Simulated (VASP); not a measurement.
# Cu2O (Cuprite) (Pn-3m) in VASP: further runs, part 2 of 2

VASP 6.6.1. The steps go on from the part before.

## Step 3: Relaxation of cell and atoms, PBEsol

This run uses another cell than the first one, of 12.62 Å³/atom, 0.980 times its volume.

INCAR

```
SYSTEM = Cu2O
PREC = Accurate ; ENCUT = 600
EDIFF = 1E-7 ; ISMEAR = 0
SIGMA = 0.03 ; LREAL = .False.
LASPH = .True. ; NELM = 80
ALGO = Normal ; ISIF = 3
LWAVE = .False. ; LCHARG = .False.
GGA = PS ; IBRION = 2
NSW = 90 ; EDIFFG = -0.005
KPAR = 2
```

KPOINTS

```
regular mesh
0
Gamma
  6 6 6
  0 0 0
```

POSCAR

```
Cu2O                                    
1.0
    4.2311326673     -0.0000000000     -0.0000000000
   -0.0000000000      4.2311326673     -0.0000000000
    0.0000000000     -0.0000000000      4.2311326673
  Cu              O             
     4     2
Direct
     0.2500000000000000    0.2500000000000000    0.2500000000000000
     0.2500000000000000    0.7500000000000000    0.7500000000000000
     0.7500000000000000    0.7500000000000000    0.2500000000000000
     0.7500000000000000    0.2500000000000000    0.7500000000000000
     0.0000000000000000    0.0000000000000000    0.0000000000000000
     0.5000000000000000    0.5000000000000000    0.5000000000000000
```

Potentials or basis: VASP PAW PBE potentials, release 64 (Cu, O).

Launch:

```console
$ cat potpaw_PBE.64/Cu/POTCAR potpaw_PBE.64/O/POTCAR > POTCAR
$ mpirun -np 2 vasp_std > vasp.out
```

OUTCAR:

```text
SYSTEM = Cu2O
   PREC = Accurate
   ENCUT = 600
   EDIFF = 1E-7
   ISMEAR = 0
   LREAL = .False.
   LASPH = .True.
   NELM = 80
   ISIF = 3
   GGA = PS
   IBRION = 2
   NSW = 90
   EDIFFG = -0.005

 ion  position               nearest neighbor table
   1  0.250  0.250  0.250-   5 1.83   6 1.83
   2  0.250  0.750  0.750-   5 1.83   6 1.83
   3  0.750  0.750  0.250-   5 1.83   6 1.83
   4  0.750  0.250  0.750-   5 1.83   6 1.83
   5  0.000  0.000  0.000-   1 1.83   2 1.83   3 1.83   4 1.83
   6  0.500  0.500  0.500-   1 1.83   2 1.83   3 1.83   4 1.83

  LATTYP: Found a simple cubic cell.
 ALAT       =     4.2311326673

  Lattice vectors:

 A1 = (   4.2311326673,   0.0000000000,   0.0000000000)
 A2 = (   0.0000000000,   4.2311326673,   0.0000000000)
 A3 = (   0.0000000000,   0.0000000000,   4.2311326673)

Analysis of symmetry for initial positions (statically):
=====================================================================
 Subroutine PRICEL returns:
 Original cell was already a primitive cell.

 Routine SETGRP: Setting up the symmetry group for a
[... 180 lines left out ...]
 fundamental gap:      0.5516882964
 Fermi energy:         4.9673800956

 k-point     1 :       0.0000    0.0000    0.0000
  band No.  band energies     occupation
      1     -15.4325      2.00000
      2     -14.6348      2.00000
      3      -2.6450      2.00000
      4      -2.6450      2.00000
      5      -2.6450      2.00000
      6      -0.1974      2.00000
[... 709 lines left out ...]
     32       9.7708      0.00000
     33       9.7708      0.00000

------------------------ aborting loop because EDIFF is reached ----------------------------------------

  FORCE on cell =-STRESS in cart. coord.  units (eV):
  Direction    XX          YY          ZZ          XY          YZ          ZX
  --------------------------------------------------------------------------------------
  -------------------------------------------------------------------------------------
  Total        0.0101459      0.0101459      0.0101459      0.0000000     -0.0000000      0.0000000
  in kB        0.2146012      0.2146012      0.2146012      0.0000000     -0.0000000      0.0000000
  external PRESSURE =       0.2146012 kB  Pullay stress =       0.0000000 kB

 VOLUME and BASIS-vectors are now :
 -----------------------------------------------------------------------------
  energy-cutoff  :      600.00
  volume of cell :       75.75
      direct lattice vectors                 reciprocal lattice vectors
     4.231132667  0.000000000  0.000000000     0.236343334  0.000000000  0.000000000
     0.000000000  4.231132667  0.000000000     0.000000000  0.236343334  0.000000000
     0.000000000  0.000000000  4.231132667     0.000000000  0.000000000  0.236343334

 POSITION                                       TOTAL-FORCE (eV/Angst)
 -----------------------------------------------------------------------------------
      1.05778      1.05778      1.05778         0.000000     -0.000000     -0.000000
      1.05778      3.17335      3.17335         0.000000     -0.000000      0.000000
      3.17335      3.17335      1.05778         0.000000      0.000000      0.000000
      3.17335      1.05778      3.17335         0.000000      0.000000     -0.000000
      0.00000      0.00000      0.00000        -0.000000      0.000000      0.000000
      2.11557      2.11557      2.11557        -0.000000      0.000000     -0.000000
 -----------------------------------------------------------------------------------
    total drift:                                0.000000      0.000000      0.000000

  FREE ENERGIE OF THE ION-ELECTRON SYSTEM (eV)
  ---------------------------------------------------
  free  energy   TOTEN  =       -29.9703716370 eV

  energy  without entropy=      -29.9703716370  energy(sigma->0) =      -29.97037164

 reached required accuracy - stopping structural energy minimisation
```

CONTCAR:

```text
Cu2O
   1.00000000000000
     4.2311326672999998    0.0000000000000000    0.0000000000000000
     0.0000000000000000    4.2311326672999998    0.0000000000000000
     0.0000000000000000    0.0000000000000000    4.2311326672999998
  Cu              O
     4     2
Direct
     0.2500000000000000    0.2500000000000000    0.2500000000000000
     0.2500000000000000    0.7500000000000000    0.7500000000000000
     0.7500000000000000    0.7500000000000000    0.2500000000000000
     0.7500000000000000    0.2500000000000000    0.7500000000000000
     0.0000000000000000    0.0000000000000000    0.0000000000000000
     0.5000000000000000    0.5000000000000000    0.5000000000000000

  0.00000000E+00  0.00000000E+00  0.00000000E+00
  0.00000000E+00  0.00000000E+00  0.00000000E+00
  0.00000000E+00  0.00000000E+00  0.00000000E+00
  0.00000000E+00  0.00000000E+00  0.00000000E+00
  0.00000000E+00  0.00000000E+00  0.00000000E+00
  0.00000000E+00  0.00000000E+00  0.00000000E+00
```

Run time: 18 s. Hardware: 2 MPI ranks of Intel Xeon 6975P-C (Granite Rapids), shared host; peak memory 0.21 GiB.

Results:

| Property | Result |
| --- | --- |
| Free energy | -29.9704 eV |
| Pressure after relaxing | 0.0 GPa |
| Band gap on the k mesh | 0.55 eV, direct |

Final structure:
```
Cu O
1.0
     4.23113    0.00000    0.00000
     0.00000    4.23113    0.00000
     0.00000    0.00000    4.23113
Cu O
4 2
Cartesian
  1.0578 1.0578 1.0578
  1.0578 3.1733 3.1733
  3.1733 3.1733 1.0578
  3.1733 1.0578 3.1733
  0.0000 0.0000 0.0000
  2.1156 2.1156 2.1156
```

Caveat: the relaxation stopped at its first step, so nothing moved; the PAW data sets were made with another functional, which shifts forces and pressure a little. A k mesh can miss the band edges.

## Step 4: Relaxation of the atoms, PBEsol (a relaxed cell with its volume scaled by 0.94)

INCAR

```
SYSTEM = Cu2O
PREC = Accurate ; ENCUT = 600
EDIFF = 1E-7 ; ISMEAR = 0
SIGMA = 0.03 ; LREAL = .False.
LASPH = .True. ; NELM = 80
ALGO = Normal ; ISIF = 2
LWAVE = .False. ; LCHARG = .False.
GGA = PS ; IBRION = 2
NSW = 40 ; EDIFFG = -0.01
KPAR = 2
```

KPOINTS is that of step 3.

Edit POSCAR of step 3 so:

```diff
@@ -2,5 +2,5 @@
 1.0
-    4.2311326673     -0.0000000000     -0.0000000000
-   -0.0000000000      4.2311326673     -0.0000000000
-    0.0000000000     -0.0000000000      4.2311326673
+    4.1447587850      0.0000000000      0.0000000000
+    0.0000000000      4.1447587850      0.0000000000
+    0.0000000000      0.0000000000      4.1447587850
   Cu              O
```

Launch:

```console
$ cat potpaw_PBE.64/Cu/POTCAR potpaw_PBE.64/O/POTCAR > POTCAR
$ mpirun -np 2 vasp_std > vasp.out
```

It took 16 s on 2 MPI ranks of Intel Xeon 6975P-C (Granite Rapids), shared host; peak memory 0.21 GiB.

Results (log left out):

| Quantity | Value |
| --- | --- |
| Free energy | -29.8388 eV |
| Pressure after relaxing | 9.4 GPa |
| Band gap on the k mesh | 0.71 eV, direct |

Final structure:
```cif
data_structure
_symmetry_space_group_name_H-M 'P 1'
_symmetry_Int_Tables_number 1
_cell_length_a 4.1448
_cell_length_b 4.1448
_cell_length_c 4.1448
_cell_angle_alpha 90.000
_cell_angle_beta 90.000
_cell_angle_gamma 90.000
_cell_volume 71.20
loop_
_atom_site_label
_atom_site_type_symbol
_atom_site_fract_x
_atom_site_fract_y
_atom_site_fract_z
_atom_site_occupancy
Cu1 Cu 0.25000 0.25000 0.25000 1
Cu2 Cu 0.25000 0.75000 0.75000 1
Cu3 Cu 0.75000 0.75000 0.25000 1
Cu4 Cu 0.75000 0.25000 0.75000 1
O1 O 0.00000 0.00000 0.00000 1
O2 O 0.50000 0.50000 0.50000 1
```

Levels at points of the mesh, in eV from the valence-band top:
| k point | band 26 | band 27 | band 28 | band 29 | band 30 | band 31 |
| --- | --- | --- | --- | --- | --- | --- |
| (0.00, 0.00, 0.00) | 0.00 | 0.00 | 0.00 | 0.71 | 0.88 | 0.88 |
| (0.50, 0.00, 0.00) | -1.35 | -0.46 | -0.46 | 2.44 | 2.44 | 4.15 |
| (0.50, 0.50, 0.00) | -1.36 | -0.75 | -0.75 | 1.91 | 1.91 | 3.99 |
| (0.50, 0.50, 0.50) | -0.64 | -0.64 | -0.64 | 2.27 | 2.27 | 2.27 |

Caveat: the relaxation stopped at its first step, so nothing moved; the PAW data sets were made with another functional, which shifts forces and pressure a little.

## Step 5: Relaxation of the atoms, PBEsol (a relaxed cell with its volume scaled by 0.96)

INCAR is that of step 4.

KPOINTS is that of step 4.

Edit POSCAR of step 4 so:

```diff
@@ -2,5 +2,5 @@
 1.0
-    4.1447587850      0.0000000000      0.0000000000
-    0.0000000000      4.1447587850      0.0000000000
-    0.0000000000      0.0000000000      4.1447587850
+    4.1739481889      0.0000000000      0.0000000000
+    0.0000000000      4.1739481889      0.0000000000
+    0.0000000000      0.0000000000      4.1739481889
   Cu              O
```

Launch:

```console
$ cat potpaw_PBE.64/Cu/POTCAR potpaw_PBE.64/O/POTCAR > POTCAR
$ mpirun -np 2 vasp_std > vasp.out
```

Wall time 17 s (2 MPI ranks of Intel Xeon 6975P-C (Granite Rapids), shared host); peak memory 0.21 GiB.

The run converged. Its results:

| Item | Value |
| --- | --- |
| Free energy | -29.9127 eV |
| Pressure after relaxing | 5.9 GPa |
| Band gap on the k mesh | 0.65 eV, direct |

Final structure:
```
CELL_PARAMETERS angstrom
4.17395 0.00000 0.00000
0.00000 4.17395 0.00000
0.00000 0.00000 4.17395
ATOMIC_POSITIONS crystal
Cu 0.25000 0.25000 0.25000
Cu 0.25000 0.75000 0.75000
Cu 0.75000 0.75000 0.25000
Cu 0.75000 0.25000 0.75000
O 0.00000 0.00000 0.00000
O 0.50000 0.50000 0.50000
```

Levels at points of the mesh, in eV from the valence-band top:
```tsv
k point	band 26	band 27	band 28	band 29	band 30	band 31
(0.00, 0.00, 0.00)	0.00	0.00	0.00	0.65	0.96	0.96
(0.50, 0.00, 0.00)	-1.30	-0.44	-0.44	2.39	2.39	4.16
(0.50, 0.50, 0.00)	-1.32	-0.72	-0.72	1.90	1.90	3.95
(0.50, 0.50, 0.50)	-0.62	-0.62	-0.62	2.31	2.31	2.31
```

Caveat: the relaxation stopped at its first step, so nothing moved; the PAW data sets were made with another functional, which shifts forces and pressure a little. A k mesh can miss the band edges.

## Step 6: The runs side by side

| task | cell | gap on the mesh (eV) | pressure (GPa) |
| --- | --- | --- | --- |
| relaxation of cell and atoms | relaxed | 0.55 | 0.0 |
| relaxation of the atoms | atoms relaxed from: a relaxed cell with its volume scaled by 0.94 | 0.71 | 9.4 |
| relaxation of the atoms | atoms relaxed from: a relaxed cell with its volume scaled by 0.96 | 0.65 | 5.9 |

Alike in all rows: level PBEsol; potentials or basis VASP PAW PBE potentials, release 64 (Cu, O); no spin polarisation; k mesh 6 × 6 × 6; cutoff (eV) 600; smearing gaussian 0.03 eV.

Caveats: the relaxation stopped at its first step, so nothing moved; the PAW data sets were made with another functional, which shifts forces and pressure a little.

Total energies depend on the potentials used, so only differences within one code and one set of settings carry meaning.
